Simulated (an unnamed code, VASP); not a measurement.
# Two plane-wave programs on CuCl

File INCAR:

```
SYSTEM = CuCl
  PREC = Accurate
  ENCUT = 520
  EDIFF = 1E-7
  ISMEAR = -1
  SIGMA = 0.05
  LREAL = .False.
  LASPH = .True.
  NELM = 100
  ALGO = Normal
  ISIF = 2
  LWAVE = .False.
  LCHARG = .False.
  GGA = PS
  NBANDS = 26
```

KPOINTS

```
Automatic mesh
0
Gamma
  8 8 4
  0 0 0
```

The input POSCAR:

```
CuCl
1.0
    3.9358947944      0.0000000000      0.0000000000
   -1.9679473972      3.4085848786      0.0000000000
    0.0000000000      0.0000000000      6.4625177954
Cu Cl
2 2
Direct
    0.6666666667      0.3333333333      0.5000000000
    0.3333333333      0.6666666667      0.0000000000
    0.6666666667      0.3333333333      0.8850000000
    0.3333333333      0.6666666667      0.3850000000
```

The input input.yaml:

```yaml
crystal:
  lattice:
    - [3.9358947944, 0.0, 0.0]
    - [-1.9679473972, 3.4085848786, 0.0]
    - [0.0, 0.0, 6.4625177954]
  atoms:
    - { symbol: Cu, position: [0.6666666667, 0.3333333333, 0.5] }
    - { symbol: Cu, position: [0.3333333333, 0.6666666667, 0.0] }
    - { symbol: Cl, position: [0.6666666667, 0.3333333333, 0.885] }
    - { symbol: Cl, position: [0.3333333333, 0.6666666667, 0.385] }
hamiltonian:
  xc: pbesol
  pseudopotentials: { kind: paw }
kpoints:
  mp_grid: { grid: [8, 8, 4] }
scf:
  occupations: { method: fermi_dirac, width: 0.05 }
output:
  forces: true
  stress: true
  eigenvalues: true
```

Change from the starting cell: volume scaled by 1.02.

Alike in both runs: task single point; functional PBEsol; k mesh 8 × 8 × 4; occupations fermi-dirac, width 0.05 eV; no spin polarisation.

|  | VASP | unnamed code |
| --- | --- | --- |
| version | VASP 6.6.1 | unnamed code |
| potentials or method | VASP PAW PBE potentials, release 64 (Cu, Cl) | unnamed-code PAW |
| plane-wave cutoff (eV) | 520 | 420 |
| valence electrons in the cell | 36 | 52 |

|  | VASP | unnamed code | unnamed code less VASP |
| --- | --- | --- | --- |
| gap on the k mesh at the Fermi level (eV) | 0.31 | 0.31 | +0.002 |
| least direct gap on the mesh (eV) | 0.31 | 0.31 | +0.002 |
| pressure (GPa) | -6.3 | -6.4 | -0.12 |
| rms of the force components (eV/Å) | 0.007 | 0.006 | -0.0017 |

Atom by atom the forces differ by 0.002 eV/Å (rms over components). The two sets of potentials don't hold the same shells in valence.

Caveats: the PAW data sets were made with another functional, which shifts forces and pressure a little (VASP); the PAW data sets come from PBE, with cores solved anew for the run's functional, which leaves a small shift of forces and pressure (unnamed code).

How long it took:

|  | VASP | unnamed code |
| --- | --- | --- |
| wall time | not given | 6.1 s |
| run on | 1 core | 1 thread |
| processor | Intel Xeon Platinum 8488C (Sapphire Rapids) | Intel Xeon at 2.3 GHz |
| launch command | `mpirun -np 1 vasp_std > vasp.out` | `dft run input.yaml --threads 1 --pin off --max-ram 3584MiB --backend cpu --events-out ev --progress --plain --runs-dir out` |

Each run was timed once on a host shared with other jobs, which can slow it. A run may also have computed things that aren't shown. The unnamed code was a development build.
